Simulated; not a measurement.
# Reproducing tabulated values for LaTe2 (P4/nmm)

Measured values to be reproduced:
- lattice constant a: 4.53 Å (a axis; a printed reference work on structure and properties of rare-earth chalcogenides, original work of 1965)
- lattice constant c: 9.12 Å (c axis; a printed reference work on structure and properties of rare-earth chalcogenides, original work of 1965)

A 6-atom cell of LaTe2 started from a crystallographic database, relaxed with r2SCAN. Space group P4/nmm (No. 129), tetragonal; conventional cell a = 4.581 Å, c = 9.262 Å, 32.39 Å³ an atom. La has 9 Te at 3.34–3.41 Å; Te has 4 Te at 3.24 Å and 4 La at 3.41 Å; Te has 5 La at 3.34–3.35 Å. The values are computed, spin-unpolarised.

```
La Te
1.0
     4.58086    0.00000    0.00000
     0.00000    4.58086    0.00000
     0.00000    0.00000    9.26211
La Te
2 4
Cartesian
  2.2904 0.0000 2.5297
  0.0000 2.2904 6.7324
  0.0000 0.0000 0.0000
  2.2904 2.2904 0.0000
  2.2904 0.0000 5.8662
  0.0000 2.2904 3.3960
```

Calculated gaps on this cell:
```tsv
level	k mesh	gap (eV)	edges	least direct gap (eV)
PBE	6×6×4	none (overlap 3.09)	–	0.00
r2SCAN	6×6×4	none (overlap 3.49)	–	0.00
```

Calculation and measurement side by side:
- Lattice constant a, measured 4.53 Å: PBE 4.575 (+1.0 %), r2SCAN 4.581 (+1.1 %).
- Lattice constant c, measured 9.12 Å: PBE 9.256 (+1.5 %), r2SCAN 9.262 (+1.6 %).
The calculated lattice is static; the measured one holds thermal expansion and zero-point motion. Reports marked as nanostructured, strained, doped, implanted or mixed samples, and transport gaps, were set aside.

No spin-orbit coupling is included; it can move band edges with weight on the heavy atoms by tenths of an eV.

Where bands overlap the cell is a metal at that level, and these k meshes limit energies, forces and stress.

Wall-clock times with 6 atoms in the input: PBE band structure, 6.9 s; r2SCAN single point, 7.8 s; PBE relaxation, 17 s; r2SCAN relaxation, 21 s. They ran on 4 threads of Intel Xeon Platinum 8488C (Sapphire Rapids). Launch command: `dft run input.yaml --threads 4 --pin off --max-ram 7372MiB --backend cpu --events-out ev --progress --plain --runs-dir out`. The times give a sense of scale, and aren't a controlled comparison. The hosts were shared with other jobs. The program was a development build.
